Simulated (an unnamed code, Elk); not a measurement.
Core levels of SnP

```xyz
2
Lattice="0.0000 2.7793 2.7793 2.7793 0.0000 2.7793 2.7793 2.7793 0.0000" Properties=species:S:1:pos:R:3 pbc="T T T"
Sn    2.7793    2.7793    2.7793
P     0.0000    0.0000    0.0000
```

Atom numbers follow the list: Sn1, P2.

The cell is the one relaxed in the Materials Project (mp-475), not relaxed further here; entries there can be hypothetical.

All numbers below come from DFT, PBE, all-electron APW+lo, Dirac cores, scalar-relativistic bands (Elk 11.2.3 with local patches).

The runs use a Γ-centred 9×9×9 k mesh, Fermi–Dirac smearing of 0.0544 eV, R·Kmax = 8 on the mean sphere radius, lmax = 10, no spin polarisation; Elk's stock basis has no local orbital for empty d or f shells, so empty levels can lie too high; the unnamed code's LAPW agrees with Elk's plain run of this crystal in finding no gap (where the two part, Elk's levels and gaps are left out).

Levels are Kohn–Sham eigenvalues in eV below the Fermi level. Cores are solved by the Dirac equation on point nuclei, without Breit or QED terms; the bands are scalar-relativistic. These are initial-state values: measured binding energies are usually larger (except deep s levels of the heaviest atoms), while splittings and shifts carry over better.

Sn1 (sphere radius 2.60 bohr, 48.09 e inside): 1s 28991.7, 2s 4372.1, 2p1/2 4083.5, 2p3/2 3852.9, 3s 840.42, 3p1/2 723.24, 3p3/2 681.12, 3d3/2 474.08, 3d5/2 465.38, 4s 129.67
P2 (sphere radius 2.20 bohr, 13.28 e inside): 1s 2078.5, 2s 168.55, 2p1/2 119.65, 2p3/2 118.73

**Question.** What are the spin–orbit splittings of the core shells of P2?

**Answer.** 2p 0.9 eV.

Wall time of the runs with 2 atoms in the input: unnamed code, 12 s on one thread of Arm Neoverse V1. Time covers all that its run computed. Some hosts were shared, and the unnamed code was a development build.
